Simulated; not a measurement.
# Calculated gradients around a point defect for SiC with Zr replacing Si

Defect: Zr replacing Si, neutral cell, 48 atoms; a supercell of SiC (space group P6_3mc) built from a COD entry, with the ions relaxed around the defect (PBE).

Space group P3m1 (No. 156); a = 6.1900, c = 15.1700 Å, γ = 120.00°.

| site | Wyckoff | site symmetry | x | y | z |
| --- | --- | --- | --- | --- | --- |
| Si1 | 3d | .m. | 0.8306 | 0.6611 | 0.1281 |
| Si3 | 1b | 3m. | 0.3333 | 0.6667 | 0.1272 |
| Si5 | 3d | .m. | 0.8332 | 0.6664 | 0.6241 |
| Si7 | 1b | 3m. | 0.3333 | 0.6667 | 0.6209 |
| Si9 | 1a | 3m. | 0.0000 | 0.0000 | 0.2918 |
| Si10 | 3d | .m. | 0.0007 | 0.5003 | 0.2937 |
| Si13 | 3d | .m. | 0.1681 | 0.8319 | 0.7878 |
| Si16 | 1c | 3m. | 0.6667 | 0.3333 | 0.7917 |
| Zr | 1a | 3m. | 0.0000 | 0.0000 | 0.9570 |
| Si18 | 3d | .m. | 0.9996 | 0.4998 | 0.9594 |
| Si21 | 3d | .m. | 0.1662 | 0.8338 | 0.4581 |
| Si24 | 1c | 3m. | 0.6667 | 0.3333 | 0.4585 |
| C25 | 3d | .m. | 0.8188 | 0.6377 | 0.0060 |
| C27 | 1b | 3m. | 0.3333 | 0.6667 | 0.0013 |
| C29 | 3d | .m. | 0.8332 | 0.6664 | 0.4993 |
| C31 | 1b | 3m. | 0.3333 | 0.6667 | 0.4969 |
| C33 | 1a | 3m. | 0.0000 | 0.0000 | 0.1662 |
| C34 | 3d | .m. | 0.0015 | 0.5008 | 0.1698 |
| C37 | 3d | .m. | 0.1688 | 0.8312 | 0.6636 |
| C40 | 1c | 3m. | 0.6667 | 0.3333 | 0.6667 |
| C41 | 1a | 3m. | 0.0000 | 0.0000 | 0.8166 |
| C42 | 3d | .m. | 0.0007 | 0.5003 | 0.8332 |
| C45 | 3d | .m. | 0.1660 | 0.8340 | 0.3339 |
| C48 | 1c | 3m. | 0.6667 | 0.3333 | 0.3341 |

One atom of each set is listed.

The numbers come from a DFT calculation (PBE, plane waves and PAW, scalar-relativistic, 420 eV cutoff, Γ-centred 4×4×2 k-points, Fermi–Dirac smearing 0.01 eV).

C_Q = eQV_zz/h, which is 24.18 MHz for Q = 1 b and V_zz = 10²¹ V/m²; η = (V_xx − V_yy)/V_zz.

Moments used: Q(91Zr) = -176.0 mb. A dash for C_Q marks nuclei without such a moment.

The last gradient column comes from a run on the pure host: its own cell of 12 atoms at the same lattice, PBE, 10×10×2 k-points, ions relaxed with PBE. Small differences can come from the two k-meshes.

Task: What gradients do the nuclei at and around the defect feel?

Result: The run is not spin-polarised.

| site | atoms alike | distance (Å) | to the next image (Å) | V_zz (10²¹ V/m²) | η | C_Q (MHz) | V_zz (η) in the pure host |
| --- | --- | --- | --- | --- | --- | --- | --- |
| Zr | 1 | 0.00 | 6.19 | -2.02 | 0.00 | 8.59 | Si 0.22 (0.00) |
| C25 | 3 | 2.08 | 4.67 | -2.13 | 0.01 | – | 0.18 (0.00) |
| C41 | 1 | 2.13 | 6.55 | -2.08 | 0.00 | – | <0.005 |
| Si18 | 3 | 3.10 | 3.10 | -1.34 | 0.34 | – | 0.22 (0.00) |
| Si13 | 3 | 3.14 | 5.37 | -0.80 | 0.97 | – | 0.17 (0.00) |
| Si1 | 3 | 3.17 | 5.37 | 0.59 | 0.01 | – | -0.097 (0.00) |
| C33 | 1 | 3.17 | 6.96 | 0.14 | 0.00 | – | 0.034 (0.00) |
| C42 | 3 | 3.62 | 3.62 | 0.27 | 0.58 | – | <0.005 |
| C27 | 1 | 3.64 | 3.64 | 0.087 | 0.00 | – | 0.18 (0.00) |
| C31 | 1 | 7.84 | 7.84 | -0.076 | 0.00 | – | 0.18 (0.00) |
| Si24 | 1 | 8.36 | 8.36 | 0.12 | 0.00 | – | 0.22 (0.00) |

The nearest sites are listed, then the nearest (where missing) and the farthest of each element: 11 of 24 sites, with |V_zz| up to 0.44 on the others.

Against the pure host, among the host's own atoms, the gradient tensor moves most on C41 at 2.13 Å, by 2.08 along its most changed direction (V_zz from <0.005 to -2.08); on Si24, the farthest listed (8.36 Å), it moves by 0.09. On C25, Si18, Si13 and Si1 the largest value lies along another axis than in the host, so the two V_zz can't be compared directly. On C31 the defect's part outweighs the host's, and V_zz turns sign along the same axis.

The impurity has 4 C at 2.08–2.13 Å; also 1 C at 3.17 Å.

The defect repeats with the cell of 48 atoms, so it feels its images. Si18, C42, C27, C31 and Si24 lie about as near to a second image as to the first, so V_zz and η there (zeros too) aren't those beside a lone defect. The relaxation keeps the site symmetry 3m of the start, so the impurity can move only along its axis; a start off the site could end lower. Without spin–orbit coupling (the program notes it for Zr) the gradients can shift by some per cent, and by up to a factor of two, as the program warns. Where η is near 1 the sign of V_zz means little.

Timing: of two timed runs behind this (inputs of 12 to 48 atoms), the shorter took 58 s of wall time and the longer 4.4 min, on one thread of Arm Neoverse N1 or Arm Neoverse V2. Launch command: `dft run input.yaml --threads 1 --pin off --max-ram 3072MiB --backend cpu --events-out ev --progress --plain --runs-dir out`. The machines were shared, so the times are rough. The program was a development build.
